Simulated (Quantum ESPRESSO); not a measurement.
# IrRh3 under changes of volume

One of the cells (13.904 Å³/atom); the others are scaled copies at fixed shape and fractional positions:

```xyz
4
Lattice="3.8171 0.0000 0.0000 0.0000 3.8171 0.0000 0.0000 0.0000 3.8171" Properties=species:S:1:pos:R:3 pbc="T T T"
Ir    0.0000    0.0000    0.0000
Rh    1.9085    1.9085    0.0000
Rh    1.9085    0.0000    1.9085
Rh    0.0000    1.9085    1.9085
```

The cell comes from a database or a generator and needn't be the stable form of this composition.

| Item | Value |
| --- | --- |
| Program | Quantum ESPRESSO 7.5 |
| Functional | r2SCAN |
| Potentials or basis | SG15 PBE 1.2 |
| Cutoff | 952 eV |
| Density cutoff | 3810 eV |
| k mesh | 5 × 5 × 5 |
| Occupations | fermi-dirac, width 0.05 eV |
| Spin | no spin polarisation |

```csv
volume (Å³/atom),energy over the lowest point (meV/atom),pressure (GPa)
13.069,34.68,17.8
13.347,10.79,9.8
13.626,0.00,2.7
13.904,0.87,-3.6
14.182,11.98,-9.2
14.460,?,?
14.738,60.37,-18.4
```

Problem. What does the run at 14.460 Å³/atom give?

Solution. Energy over the lowest point 32.18 meV/atom; pressure -14.1 GPa.

Worked out: A Birch-Murnaghan fit of order 3 (a polynomial in V^(-2/3)) to the other rows has its minimum at 13.74 Å³/atom with B0 = V·E''(V) = 313 GPa and B' = 5.1. It gives 32.17 meV/atom at 14.460 Å³/atom, against the run's 32.18, and -dE/dV = -14.0 GPa, against -14.1.

Energies are extrapolated to zero smearing.

Caveats: the potentials were made for another functional, which shifts forces and pressure.

Time and hardware: 7 timed runs behind this (r2SCAN single point; inputs of 4 atoms) needed 2.9 to 4.6 min of wall time each (median 3.4 min), on 4 MPI ranks of Intel Xeon Platinum 8259CL (Skylake/Cascade Lake). Launch command: `OMP_NUM_THREADS=1 mpirun -n 4 pw.x -nk 2 -in pw.in > pw.out`. The hosts were shared, so the times are rough.
